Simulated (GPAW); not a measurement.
Input of a GPAW 26.7.0 run:

File run.py:

```python
import json
import numpy as np
from ase import Atoms
from ase.calculators.mixing import SumCalculator
from ase.constraints import FixSymmetry
from ase.filters import FrechetCellFilter
from ase.io import write
from ase.optimize import BFGS
from ase.spacegroup import crystal
from dftd3.ase import DFTD3
from phonopy import Phonopy
from phonopy.structure.atoms import PhonopyAtoms
from gpaw import GPAW, PW, setup_paths

setup_paths.insert(0, '.')

# Sn 1a
# Sr 3c
# O 1b
atoms = crystal(['Sn', 'Sr', 'O'],
                basis=[[0.0, 0.0, 0.0],
                       [0.5, 0.5, 0.0],
                       [0.5, 0.5, 0.5]],
                spacegroup=221, setting=1,  # Pm-3m
                cellpar=[5.12, 5.12, 5.12, 90.0, 90.0, 90.0],
                primitive_cell=True)

calc = GPAW(mode=PW(680),
            xc='PBEsol',
            kpts={'size': (5, 5, 5), 'gamma': True},
            occupations={'name': 'fermi-dirac', 'width': 0.05},
            nbands=41,
            convergence={'density': 1e-06, 'eigenstates': 1e-09},
            random=True,
            maxiter=100,
            txt='gpaw.txt')
atoms.calc = SumCalculator([calc, DFTD3(method='pbesol', damping='d3bj')])
atoms.set_constraint(FixSymmetry(atoms))
BFGS(FrechetCellFilter(atoms), trajectory='relax.traj', logfile='-').run(fmax=0.005, steps=40)
atoms.set_constraint()
energy = atoms.get_potential_energy()
forces = atoms.get_forces()
stress = atoms.get_stress()
calc.write('gs.gpw')
write('result.traj', atoms)
print('Cell:', atoms.cell.cellpar().round(4))
print(atoms.get_scaled_positions().round(5))

def force_constants(scale):
    unit = PhonopyAtoms(symbols=atoms.get_chemical_symbols(), cell=atoms.cell[:] * scale**(1 / 3),
                        scaled_positions=atoms.get_scaled_positions())
    ph = Phonopy(unit, supercell_matrix=np.diag([1, 1, 1]), primitive_matrix=np.eye(3), symprec=1e-4)
    ph.generate_displacements(distance=0.01)
    forces = []
    for i, sc in enumerate(ph.supercells_with_displacements):
        a = Atoms(sc.symbols, cell=sc.cell, scaled_positions=sc.scaled_positions, pbc=True)
        c = GPAW(mode=PW(680),
                 xc='PBEsol',
                 kpts={'size': (5, 5, 5), 'gamma': True},
                 occupations={'name': 'fermi-dirac', 'width': 0.05},
                 nbands=41,
                 convergence={'density': 1e-06, 'eigenstates': 1e-09},
                 random=True,
                 maxiter=100,
                 txt=f'disp-{scale:.3f}-{i:02d}.txt')
        a.calc = SumCalculator([c, DFTD3(method='pbesol', damping='d3bj')])
        f = a.get_forces()
        forces.append(f - f.mean(axis=0))
        print(f'displacement {i}: drift', f.mean(axis=0).round(5), flush=True)
    ph.forces = forces
    ph.produce_force_constants()
    ph.symmetrize_force_constants()
    return ph

qpoints = [[0.0, 0.0, 0.0]]
results = {}
for scale in [1.0]:
    ph = force_constants(scale)
    ph.run_qpoints(qpoints)
    nu = ph.qpoints.frequencies * 33.35641  # THz to cm^-1
    results[f'{scale:.3f}'] = nu.tolist()
    for qp, f in zip(qpoints, nu):
        print(scale, np.round(qp, 4), f.round(2))
json.dump(results, open('phonons.json', 'w'))
```

Potentials or basis: PAW data sets generated in the run's folder for this functional, pw.

Command:

```bash
$ gpaw-setup -f PBEsol O Sn Sr
$ OMP_NUM_THREADS=1 python run.py
```

Question: Predict the highest phonon frequency at Γ.

Answer: 277 cm⁻¹.

Question: Estimate the dispersion energy per atom.

Answer: -0.335 eV.

Question: Estimate the relaxed cell.

Answer: a = 5.026 Å, b = 5.026 Å, c = 5.026 Å, α = 90.00°, β = 90.00°, γ = 90.00°.

Final structure:
```
Sn Sr O
1.0
     5.02559    0.00000    0.00000
     0.00000    5.02559    0.00000
     0.00000    0.00000    5.02559
Sn Sr O
1 3 1
Direct
  0.00000 0.00000 0.00000
  0.50000 0.50000 0.00000
  0.00000 0.50000 0.50000
  0.50000 0.00000 0.50000
  0.50000 0.50000 0.50000
```

The PBEsol+D3(BJ) phonon run behind this took 9.9 min of wall time on one thread of Arm Neoverse V1. The host was shared with other jobs, which can slow a run.
